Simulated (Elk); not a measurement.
**Band table of LuSe, speed of light × 100**

```
CELL_PARAMETERS angstrom
0.00000 2.78800 2.78800
2.78800 0.00000 2.78800
2.78800 2.78800 0.00000
ATOMIC_POSITIONS crystal
Lu 0.00000 0.00000 0.00000
Se 0.50000 0.50000 0.50000
```

The cell is entry 1538176 of the Crystallography Open Database, unrelaxed.

Level of theory: DFT with LDA, non-relativistic, in Elk 11.2.3 (with local patches); a Γ-centred 10×10×10 k mesh, Fermi–Dirac smearing of 0.054 eV, R·Kmax = 7.5, lmax = 8, sphere radii Lu 2.69, Se 2.31 bohr, no spin polarisation. all-electron APW+lo with Dirac cores.

This run: speed of light scaled by 100.

The speed of light is scaled for the sake of the experiment: × 100 is the non-relativistic limit, where spin–orbit splittings vanish.

Elk's basis wasn't converged run by run.

Path points, in fractions of the reciprocal vectors: Γ (0.000, 0.000, 0.000), X (0.500, 0.000, 0.500), U (0.625, 0.250, 0.625), K (0.375, 0.375, 0.750), L (0.500, 0.500, 0.500), W (0.500, 0.250, 0.750). The distance column jumps between branches of the path. Levels in eV from the Fermi level; bands 10 to 26, counted from the lowest band of the run. The gap is zero.

```
# k(1/Å) point b10 b11 b12 b13 b14 b15 b16 b17 b18 b19 b20 b21 b22 b23 b24 b25 b26
0.000 Γ -14.98 -10.58 -10.58 -10.58 -10.55 -10.54 -10.54 -10.54 -2.81 -2.81 -2.81 -0.38 -0.38 -0.38 0.45 0.45 1.68
0.161 - -14.91 -10.58 -10.58 -10.58 -10.55 -10.54 -10.54 -10.54 -3.49 -2.97 -2.97 -0.54 -0.05 -0.05 0.50 0.94 2.22
0.322 - -14.72 -10.58 -10.58 -10.57 -10.55 -10.54 -10.54 -10.54 -4.61 -3.28 -3.28 -0.92 0.64 0.74 0.74 1.40 3.91
0.483 - -14.49 -10.58 -10.58 -10.56 -10.54 -10.54 -10.54 -10.54 -5.47 -3.54 -3.54 -1.38 0.87 1.71 1.71 1.84 5.95
0.644 - -14.32 -10.57 -10.57 -10.55 -10.55 -10.55 -10.55 -10.54 -5.91 -3.71 -3.71 -1.81 1.13 2.35 2.61 2.61 6.85
0.805 - -14.24 -10.57 -10.57 -10.55 -10.55 -10.55 -10.55 -10.54 -5.93 -3.78 -3.78 -2.16 1.40 2.89 3.18 3.18 5.15
0.966 - -14.24 -10.57 -10.57 -10.55 -10.55 -10.55 -10.55 -10.54 -5.72 -3.80 -3.80 -2.37 1.59 3.16 3.36 3.36 4.12
1.127 X -14.25 -10.57 -10.57 -10.56 -10.55 -10.55 -10.55 -10.53 -5.59 -3.80 -3.80 -2.44 1.66 3.01 3.39 3.39 4.01
1.260 - -14.22 -10.57 -10.57 -10.56 -10.55 -10.55 -10.55 -10.53 -5.57 -4.17 -3.91 -2.10 1.90 3.19 3.31 3.34 4.04
1.392 - -14.13 -10.56 -10.56 -10.56 -10.55 -10.55 -10.55 -10.53 -5.52 -4.85 -4.18 -1.42 2.55 3.08 3.18 3.39 4.38
1.525 U -14.02 -10.56 -10.56 -10.56 -10.55 -10.55 -10.54 -10.53 -5.52 -5.43 -4.50 -0.61 2.73 2.90 3.23 3.49 5.18
2.215 K -14.02 -10.56 -10.56 -10.56 -10.55 -10.55 -10.54 -10.53 -5.52 -5.43 -4.50 -0.61 2.73 2.90 3.23 3.49 5.18
2.365 - -13.92 -10.56 -10.56 -10.55 -10.55 -10.55 -10.54 -10.53 -6.09 -5.26 -4.78 0.47 2.22 2.45 2.87 4.75 5.66
2.514 - -13.91 -10.56 -10.56 -10.55 -10.55 -10.55 -10.54 -10.53 -6.38 -5.02 -4.93 1.65 1.66 1.92 2.45 4.90 6.04
2.663 - -14.01 -10.57 -10.56 -10.55 -10.55 -10.54 -10.54 -10.54 -6.30 -4.90 -4.69 1.10 1.36 1.95 2.60 4.13 6.31
2.813 - -14.22 -10.57 -10.56 -10.56 -10.55 -10.54 -10.54 -10.54 -5.86 -4.67 -4.28 0.60 0.83 1.52 2.07 4.54 4.94
2.962 - -14.49 -10.58 -10.57 -10.57 -10.55 -10.55 -10.54 -10.54 -5.14 -4.26 -3.82 0.18 0.37 1.03 1.30 3.41 4.24
3.112 - -14.74 -10.58 -10.58 -10.58 -10.55 -10.54 -10.54 -10.54 -4.22 -3.70 -3.35 -0.13 -0.01 0.38 0.91 2.02 3.10
3.261 - -14.92 -10.58 -10.58 -10.58 -10.55 -10.54 -10.54 -10.54 -3.29 -3.11 -2.97 -0.32 -0.28 -0.13 0.61 0.92 2.07
3.410 Γ -14.98 -10.58 -10.58 -10.58 -10.55 -10.54 -10.54 -10.54 -2.81 -2.81 -2.81 -0.38 -0.38 -0.38 0.45 0.45 1.68
3.573 - -14.90 -10.58 -10.58 -10.58 -10.55 -10.54 -10.54 -10.54 -3.33 -3.10 -3.10 -0.23 -0.23 -0.22 0.85 0.85 2.12
3.736 - -14.69 -10.58 -10.58 -10.58 -10.55 -10.54 -10.54 -10.54 -4.36 -3.69 -3.69 0.00 0.14 0.14 1.84 1.84 3.14
3.898 - -14.39 -10.57 -10.57 -10.57 -10.55 -10.55 -10.54 -10.54 -5.41 -4.26 -4.26 0.28 0.69 0.69 3.09 3.09 4.14
4.061 - -14.07 -10.56 -10.56 -10.55 -10.55 -10.55 -10.54 -10.54 -6.30 -4.70 -4.70 0.73 1.37 1.37 4.24 4.40 4.40
4.224 - -13.81 -10.56 -10.56 -10.55 -10.55 -10.54 -10.54 -10.53 -6.91 -4.98 -4.98 1.40 2.06 2.06 3.40 5.54 5.54
4.386 L -13.71 -10.56 -10.56 -10.55 -10.55 -10.54 -10.54 -10.52 -7.13 -5.08 -5.08 2.07 2.39 2.39 2.58 6.01 6.01
4.519 - -13.73 -10.56 -10.56 -10.55 -10.55 -10.54 -10.54 -10.52 -7.05 -5.09 -5.05 1.71 2.30 2.53 2.87 5.68 5.72
4.652 - -13.78 -10.56 -10.56 -10.55 -10.55 -10.54 -10.54 -10.52 -6.82 -5.11 -4.98 1.35 1.88 2.64 3.52 5.07 5.35
4.785 - -13.86 -10.56 -10.55 -10.55 -10.55 -10.54 -10.54 -10.53 -6.48 -5.14 -4.90 1.11 1.40 2.83 3.84 4.31 5.45
4.917 - -13.93 -10.56 -10.56 -10.55 -10.55 -10.55 -10.54 -10.53 -6.06 -5.16 -4.88 0.96 1.05 3.02 3.55 3.66 6.25
5.050 - -13.99 -10.56 -10.56 -10.56 -10.55 -10.55 -10.54 -10.53 -5.62 -5.18 -4.98 0.90 0.90 2.76 3.35 3.42 7.27
5.183 W -14.01 -10.56 -10.56 -10.56 -10.55 -10.55 -10.54 -10.54 -5.29 -5.19 -5.19 0.88 0.88 2.51 3.32 3.40 8.02
5.324 - -14.04 -10.56 -10.56 -10.56 -10.55 -10.55 -10.54 -10.53 -5.39 -5.11 -4.90 -0.19 1.91 2.42 3.40 3.40 6.23
5.465 - -14.13 -10.57 -10.56 -10.56 -10.55 -10.55 -10.55 -10.53 -5.51 -4.63 -4.52 -1.20 2.21 2.74 3.39 3.49 4.70
5.606 - -14.21 -10.57 -10.57 -10.56 -10.55 -10.55 -10.55 -10.53 -5.57 -4.08 -4.07 -2.04 1.88 3.23 3.24 3.39 4.05
5.747 X -14.25 -10.57 -10.57 -10.56 -10.55 -10.55 -10.55 -10.53 -5.59 -3.80 -3.80 -2.44 1.66 3.01 3.39 3.39 4.01
```

Cost: the Elk run behind this (2 atoms in its input) took 34 s (wall time) on one thread of Arm Neoverse V1. The command was `OMP_NUM_THREADS=1 elk`. The host was shared with other jobs, which can slow a run.
